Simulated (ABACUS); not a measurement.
# PtS (P4_2/mmc) in ABACUS: settings compared

Aim: see how the results for PtS move with the level of theory and the settings. Levels: BLYP+D3(BJ), BLYP+D3(BJ)+ABC. Tasks: relaxation of cell and atoms.

All numbers are computed with ABACUS 3.10.1; they aren't measurements. Logs are shortened: lines on timing, memory, paths and dates and some standing lists are left out, and cuts for length are marked.

## (1) Starting point

The structure is tetragonal, space group P4_2/mmc (No. 131). Conventional cell: a = 3.494 Å, b = 3.494 Å, c = 6.116 Å, α = 90.00°, β = 90.00°, γ = 90.00°. Pt (site symmetry mmm) is surrounded by 4 S at 2.32 Å. S (site symmetry -4m2) has 4 Pt at 2.32 Å as nearest neighbours.

The cell comes from a database or a generator and needn't be the stable form of this composition.

## (2) Relaxation of cell and atoms, BLYP+D3(BJ)

Input file INPUT:

```
INPUT_PARAMETERS
suffix              PtS
calculation         cell-relax
basis_type          lcao
pseudo_dir          ./
orbital_dir         ./
symmetry            1
dft_functional      GGA_X_B88+GGA_C_LYP
ecutwfc             100
pseudo_rcut         7
nspin               1
nbands              29
ks_solver           genelpa
smearing_method     fd
smearing_sigma      0.00367493
scf_thr             1e-07
scf_nmax            100
mixing_type         broyden
mixing_beta         0.7
cal_force           1
cal_stress          1
vdw_method          d3_bj
out_mul             1
relax_nmax          60
force_thr_ev        0.02
relax_method        cg
out_stru            1
stress_thr          0.5
fixed_axes          shape
```

Input file STRU:

```
ATOMIC_SPECIES
Pt 195.0840 Pt.upf
S 32.0600 S.upf

NUMERICAL_ORBITAL
Pt_confined-atom_7au_3s2p2d1f.orb
S_confined-atom_7au_2s2p1d.orb

LATTICE_CONSTANT
1.8897261246

LATTICE_VECTORS
3.4944617300 0.0000000000 0.0000000000
0.0000000000 3.4944617300 0.0000000000
0.0000000000 0.0000000000 6.1162938900

ATOMIC_POSITIONS
Cartesian

Pt
0.0
2
0.0000000000 1.7472308650 0.0000000000 1 1 1
1.7472308650 0.0000000000 3.0581469450 1 1 1

S
0.0
2
0.0000000000 0.0000000000 1.5290734725 1 1 1
0.0000000000 0.0000000000 4.5872204175 1 1 1
```

Input file KPT:

```
K_POINTS
0
Gamma
6 6 4 0 0 0
```

Potentials or basis: PseudoDojo NC SR 0.4.1 PBE standard, DZP LCAO (the cutoffs set its grid).

The run is started by

```bash
$ OMP_NUM_THREADS=1 mpirun -np 4 abacus > log
```

running log:

```text
ABACUS v3.10.1

               Atomic-orbital Based Ab-initio Computation at UStc

 ------------------------------------------------------------------------------------

 READING GENERAL INFORMATION
                           global_out_dir = OUT.PtS/
                           global_in_card = INPUT
                               pseudo_dir = ./
                              orbital_dir = ./
                                    DSIZE = 4
                                    GSIZE = 1

 READING UNITCELL INFORMATION
                                    ntype = 2
                  lattice constant (Bohr) = 1.88973
              lattice constant (Angstrom) = 1

 READING ATOM TYPE 1
                               atom label = Pt
                      L=0, number of zeta = 3
                      L=1, number of zeta = 2
                      L=2, number of zeta = 2
                      L=3, number of zeta = 1
             number of atom for this type = 2

 READING ATOM TYPE 2
                               atom label = S
                      L=0, number of zeta = 2
                      L=1, number of zeta = 2
                      L=2, number of zeta = 1
             number of atom for this type = 2

                        TOTAL ATOM NUMBER = 4
CARTESIAN COORDINATES ( UNIT =       1.889726124600 Bohr ).
    atom                   x                   y                   z     mag                  vx                  vy                  vz
tauc_Pt1            0.0000000000        1.7472308650        0.0000000000  0.0000        0.0000000000        0.0000000000        0.0000000000
tauc_Pt2            1.7472308650        0.0000000000        3.0581469450  0.0000        0.0000000000        0.0000000000        0.0000000000
tauc_S1            0.0000000000        0.0000000000        1.5290734725  0.0000        0.0000000000        0.0000000000        0.0000000000
tauc_S2            0.0000000000        0.0000000000        4.5872204175  0.0000        0.0000000000        0.0000000000        0.0000000000

                          Volume (Bohr^3) = 504.017
                             Volume (A^3) = 74.6876

 Lattice vectors: (Cartesian coordinate: in unit of a_0)
             +3.49446                  +0                  +0
                   +0            +3.49446                  +0
                   +0                  +0            +6.11629
 Reciprocal vectors: (Cartesian coordinate: in unit of 2 pi/a_0)
            +0.286167                  -0                  +0
                   -0           +0.286167                  -0
                   +0                  -0           +0.163498
 The esolver type has been set to : ksdft_lcao

                PAO radial cut off (Bohr) = 7

 Read in pseudopotential file is Pt.upf
                     pseudopotential type = NC
          exchange-correlation functional = PBE
                 nonlocal core correction = 1
                        valence electrons = 18
                                     lmax = 3
                           number of zeta = 4
                     number of projectors = 8
                           L of projector = 0
                           L of projector = 0
                           L of projector = 1
                           L of projector = 1
                           L of projector = 2
                           L of projector = 2
                           L of projector = 3
                           L of projector = 3
 XC functional updated to : GGA_X_B88+GGA_C_LYP
          exchange-correlation functional = GGA_X_B88+GGA_C_LYP
                PAO radial cut off (Bohr) = 7

 Read in pseudopotential file is S.upf
                     pseudopotential type = NC
          exchange-correlation functional = PBE
                 nonlocal core correction = 1
                        valence electrons = 6
                                     lmax = 2
                           number of zeta = 2
                     number of projectors = 6
                           L of projector = 0
                           L of projector = 0
                           L of projector = 1
                           L of projector = 1
                           L of projector = 2
                           L of projector = 2
 XC functional updated to : GGA_X_B88+GGA_C_LYP
          exchange-correlation functional = GGA_X_B88+GGA_C_LYP
     initial pseudo atomic orbital number = 28

 SETUP THE ELECTRONS NUMBER
            electron number of element Pt = 18
      total electron number of element Pt = 36
             electron number of element S = 6
       total electron number of element S = 12
            AUTOSET number of electrons:  = 48
                           occupied bands = 24
                                   NLOCAL = 78
                                   NBANDS = 29
                                   NBANDS = 29
                                   NLOCAL = 78

%%%%%%%%%%%%%%%%%%%%%%%%%%%%%%%%%%%%%%%%%%%%%%%%%%%%%%%%%%%%%%%%%%%%%%%%%%%%%%%%%%%%%%%%%%%%%%%%%%%%%%%%%%
 Warning: the number of valence electrons in pseudopotential > 10 for Pt: [Xe] 4f14 5d9 6s1
 Pseudopotentials with additional electrons can yield (more) accurate outcomes, but may be less efficient.
 If you're confident that your chosen pseudopotential is appropriate, you can safely ignore this warning.
%%%%%%%%%%%%%%%%%%%%%%%%%%%%%%%%%%%%%%%%%%%%%%%%%%%%%%%%%%%%%%%%%%%%%%%%%%%%%%%%%%%%%%%%%%%%%%%%%%%%%%%%%%

 SETUP THE PLANE WAVE BASIS
 energy cutoff for charge/potential (unit:Ry) = 400
            fft grid for charge/potential = [ 45, 45, 75 ]
                        fft grid division = [ 5, 5, 5 ]
        big fft grid for charge/potential = [ 9, 9, 15 ]
                                     nbxx = 324
                                     nrxx = 40500

 SETUP PLANE WAVES FOR CHARGE/POTENTIAL
                    number of plane waves = 68005
                         number of sticks = 1373

 PARALLEL PW FOR CHARGE/POTENTIAL
     PROC   COLUMNS(POT)             PW
        1            343          17001
        2            344          17002
        3            343          17003
        4            343          16999
 --------------- sum -------------------
        4           1373          68005
                            number of |g| = 3595
                                  max |g| = 36.1783
                                  min |g| = 0.0818916

----------- Double Check Mixing Parameters Begin ------------
mixing_type: broyden
mixing_beta: 0.7
mixing_gg0: 1
mixing_gg0_min: 0.1
mixing_ndim: 8
----------- Double Check Mixing Parameters End ------------

 LATTICE VECTORS: (CARTESIAN COORDINATE: IN UNIT OF A0)
             +3.49446                  +0                  +0
                   +0            +3.49446                  +0
                   +0                  +0            +6.11629
                       right hand lattice = 1
                                   NORM_A = 3.49446
                                   NORM_B = 3.49446
                                   NORM_C = 6.11629
                           ALPHA (DEGREE) = 90
                           BETA  (DEGREE) = 90
                           GAMMA (DEGREE) = 90

 The lattice vectors have been changed (STRU_SIMPLE.cif)

(for optimal symmetric configuration:)
                             BRAVAIS TYPE = 5
                     BRAVAIS LATTICE NAME = 05. Tetrogonal P (simple)
                                    ibrav = 5
                                    IBRAV = 5
                                  BRAVAIS = SIMPLE TETROGONAL CELL
                       LATTICE CONSTANT A = 3.49446
                                C/A RATIO = 1.75028
Original cell was already a primitive cell.
                        ROTATION MATRICES = 16
              PURE POINT GROUP OPERATIONS = 8
                   SPACE GROUP OPERATIONS = 16
                                       C2 = 3
                                       C3 = 0
                                       C4 = 0
                                       C6 = 0
                                       S1 = 3
                                       S3 = 0
                                       S4 = 0
                                       S6 = 0
                              POINT GROUP = D_2h
               POINT GROUP IN SPACE GROUP = D_4h

 SETUP K-POINTS
                                    nspin = 1
                   Input type of k points = Monkhorst-Pack(Gamma)
                                   nkstot = 144
                       right hand lattice = 1
(for reciprocal lattice: )
                             BRAVAIS TYPE = 5
                     BRAVAIS LATTICE NAME = 05. Tetrogonal P (simple)
                                    ibrav = 5
                       right hand lattice = 1
(for k-lattice: )
                             BRAVAIS TYPE = 5
                     BRAVAIS LATTICE NAME = 05. Tetrogonal P (simple)
                                    ibrav = 5
                       right hand lattice = 1
                        ROTATION MATRICES = 16
                               nkstot_ibz = 30
K-POINTS REDUCTION ACCORDING TO SYMMETRY
     IBZ    DIRECT_X    DIRECT_Y    DIRECT_Z  WEIGHT  ibz2bz
       1  0.00000000  0.00000000  0.00000000  0.0069       0
       2  0.16666667  0.00000000  0.00000000  0.0278       1
       3  0.33333333  0.00000000  0.00000000  0.0278       2
       4  0.50000000  0.00000000  0.00000000  0.0139       3
       5  0.16666667  0.16666667  0.00000000  0.0278       7
       6  0.33333333  0.16666667  0.00000000  0.0556       8
[... 22 lines left out ...]
      29  0.50000000  0.33333333  0.50000000  0.0278      87
      30  0.50000000  0.50000000  0.50000000  0.0069      93

                               nkstot now = 30
[... K-POINTS DIRECT COORDINATES: 30 rows ...]

           k-point number in this process = 30
       minimum distributed K point number = 30
[... stars of the k points ...]

[... K-POINTS CARTESIAN COORDINATES: 30 rows ...]

[... K-POINTS DIRECT COORDINATES: 30 rows ...]

 SETUP PLANE WAVES FOR WAVE FUNCTIONS
     energy cutoff for wavefunc (unit:Ry) = 100
              fft grid for wave functions = [ 45, 45, 75 ]
                    number of plane waves = 10495
                         number of sticks = 401

 PARALLEL PW FOR WAVE FUNCTIONS
     PROC   COLUMNS(POT)             PW
        1            101           2627
        2            100           2622
        3            100           2624
        4            100           2622
 --------------- sum -------------------
        4            401          10495

 SET NONLOCAL PSEUDOPOTENTIAL PROJECTORS
 SET NONLOCAL PSEUDOPOTENTIAL PROJECTORS
 max number of nonlocal projetors among all species is 8

 -------------------------------------------
 STEP OF RELAXATION : 1
 -------------------------------------------

DFT-D3 Dispersion correction parameters autoset
----------------------------------
 Parameters  Original   Autoset
----------------------------------
         s6    default     1.0000
         s8    default     2.6996
         a1    default     0.4298
         a2    default     4.2359
----------------------------------
XC functional: GGA_X_B88+GGA_C_LYP

 SETUP SEARCHING RADIUS FOR PROGRAM TO SEARCH ADJACENT ATOMS
                  longest orb rcut (Bohr) = 7
   longest nonlocal projector rcut (Bohr) = 1.94
                     search radius (Bohr) = 17.9
              searching radius is (Bohr)) = 17.9
         searching radius unit is (Bohr)) = 1.89
                         PeriodicBoundary = 1
                        Radius(unit:lat0) = 9.46
                                   glayer = [ 4, 4, 3 ]
                             glayer_minus = [ 3, 3, 2 ]

Find the coordinate range of the input atom(unit:lat0).
                                  min_tau = [ -10.5, -10.5, -12.2 ]
                                  max_tau = [ 12.2, 12.2, 16.8 ]
                                BoxNumber = [ 7, 7, 5 ]

 SETUP EXTENDED REAL SPACE GRID FOR GRID INTEGRATION
                          real space grid = [ 45, 45, 75 ]
                 big cell numbers in grid = [ 9, 9, 15 ]
             meshcell numbers in big cell = [ 5, 5, 5 ]
                        extended fft grid = [ 10, 10, 10 ]
                dimension of extened grid = [ 30, 30, 36 ]
                            UnitCellTotal = 75
              Atom number in sub-FFT-grid = 4
    Local orbitals number in sub-FFT-grid = 78
                                ParaV.nnr = 46729
                                 init_chg = atomic

 LCAO ALGORITHM --------------- ION=   1  ELEC=   1--------------------------------

 Density error is 0.0591930653825
----------------------------------------------------------
     Energy           Rydberg                 eV
----------------------------------------------------------
 E_KohnSham     -565.8050392359      -7698.1724907212
 E_Harris       -573.9740429760      -7809.3174885711
 E_Fermi        1.0077336795         13.7109201074
----------------------------------------------------------

 LCAO ALGORITHM --------------- ION=   1  ELEC=   2--------------------------------

 Density error is 0.042532820692
----------------------------------------------------------
     Energy           Rydberg                 eV
----------------------------------------------------------
 E_KohnSham     -565.8354886462      -7698.5867762029
 E_Harris       -557.5059977219      -7585.2582381922
 E_Fermi        0.9037882702         12.2966702602
----------------------------------------------------------
[... 665 lines left out ...]
----------------------------------------------------------------
 TOTAL-STRESS (KBAR)
----------------------------------------------------------------
        -8.1071422277         0.0000000000         0.0000000000
         0.0000000000        -8.1071422277         0.0000000000
         0.0000000000         0.0000000000        17.1959736166
----------------------------------------------------------------
 TOTAL-PRESSURE: 0.327230 KBAR

 Largest gradient in force is 0.000000 eV/A.
 Threshold is 0.020000 eV/A.

 Largest gradient in stress is 0.327230 kbar.
 Threshold is 0.500000 kbar.

 Relaxation is converged!

 --------------------------------------------
 !FINAL_ETOT_IS -7699.6902013437738788 eV
 --------------------------------------------
```

It took 22 s on 4 MPI ranks of Intel Xeon 6975P-C (Granite Rapids), shared host; peak memory 0.48 GiB.

What came out:

* Free energy: -7699.6902 eV
* Relaxed volume: 19.25 Å³/atom
* Relaxed cell: a = 3.530 Å, b = 3.530 Å, c = 6.179 Å, α = 90.00°, β = 90.00°, γ = 90.00°
* Space group after relaxing (to 0.05 Å): P4_2/mmc (No. 131)
* Energy gained by relaxing: 7.6 meV/atom
* Ionic steps: 5
* Pressure after relaxing: 0.0 GPa
* Mulliken charges: Pt -0.04, -0.14; S +0.09 e
* Dispersion energy per atom: -1.011 eV

Stress tensor (GPa, compression positive):
```
-0.81  0.00  0.00
 0.00 -0.81  0.00
 0.00  0.00  1.72
```

Step by step:
| step | energy change (eV) | largest force (eV/Å) | pressure (GPa) | volume (Å³) |
| --- | --- | --- | --- | --- |
| 1 | 0.0000 | 0.0000 | 4.41 | 74.69 |
| 2 | 0.0022 | 0.0000 | -2.60 | 80.59 |
| 3 | -0.0303 | 0.0000 | -0.30 | 77.22 |
| 4 | -0.0304 | 0.0000 | 0.28 | 76.84 |
| 5 | -0.0305 | 0.0000 | 0.03 | 77.00 |

Final structure:
```
Pt S
1.0
     3.53010    0.00000    0.00000
     0.00000    3.53010    0.00000
     0.00000    0.00000    6.17867
Pt S
2 2
Direct
  0.00000 0.50000 0.00000
  0.50000 0.00000 0.50000
  0.00000 0.00000 0.25000
  0.00000 0.00000 0.75000
```

Caveat: the atomic orbitals were generated for these runs and aren't a published set; Mulliken charges move with the basis; the shape was held while the volume relaxed; the potentials were made for another functional, which shifts forces and pressure; the basis of atomic orbitals isn't converged, which shifts pressures, moduli and gaps. The run has no spin-orbit coupling, so splittings on Pt are missing.

## (3) Relaxation of cell and atoms, BLYP+D3(BJ)+ABC

Changes to INPUT since step 2:

```diff
@@ -22,2 +22,3 @@
 vdw_method          d3_bj
+vdw_abc             1
 out_mul             1
```

STRU is that of step 2.

KPT is that of step 2.

Potentials or basis: PseudoDojo NC SR 0.4.1 PBE standard, DZP LCAO (the cutoffs set its grid).

The run is started by

```bash
$ OMP_NUM_THREADS=1 mpirun -np 4 abacus > log
```

Wall time 29 s (4 MPI ranks of Intel Xeon 6975P-C (Granite Rapids), shared host); peak memory 0.48 GiB.

Results (log left out):

```yaml
Free_energy: -7699.5418 eV
Relaxed_volume: 19.36 Å³/atom
Relaxed_cell: a = 3.537 Å, b = 3.537 Å, c = 6.190 Å, α = 90.00°, β = 90.00°, γ = 90.00°
Space_group_after_relaxing_to_0.05_Å: P4_2/mmc (No. 131)
Energy_gained_by_relaxing: 10.2 meV/atom
Ionic_steps: 6
Pressure_after_relaxing: 0.0 GPa
Mulliken_charges: Pt -0.03, -0.13; S +0.08 e
Dispersion_energy_per_atom: -0.968 eV
```

Stress tensor (GPa, compression positive):
```
-0.73  0.00  0.00
 0.00 -0.73  0.00
 0.00  0.00  1.46
```

Step by step:
| step | energy change (eV) | largest force (eV/Å) | pressure (GPa) | volume (Å³) |
| --- | --- | --- | --- | --- |
| 1 | 0.0000 | 0.0000 | 5.10 | 74.69 |
| 2 | 0.0018 | 0.0000 | -4.75 | 81.54 |
| 3 | -0.0394 | 0.0000 | -0.74 | 78.04 |
| 4 | -0.0394 | 0.0000 | -0.74 | 78.04 |
| 5 | -0.0404 | 0.0000 | 0.50 | 77.10 |
| 6 | -0.0408 | 0.0000 | 0.00 | 77.43 |

Final structure:
```
Pt S
1.0
     3.53670    0.00000    0.00000
     0.00000    3.53670    0.00000
     0.00000    0.00000    6.19022
Pt S
2 2
Direct
  0.00000 0.50000 0.00000
  0.50000 0.00000 0.50000
  0.00000 0.00000 0.25000
  0.00000 0.00000 0.75000
```

Caveat: the atomic orbitals were generated for these runs and aren't a published set; Mulliken charges move with the basis; the shape was held while the volume relaxed; the potentials were made for another functional, which shifts forces and pressure; the basis of atomic orbitals isn't converged, which shifts pressures, moduli and gaps. Spin-orbit coupling is left out, which matters for the levels of Pt.
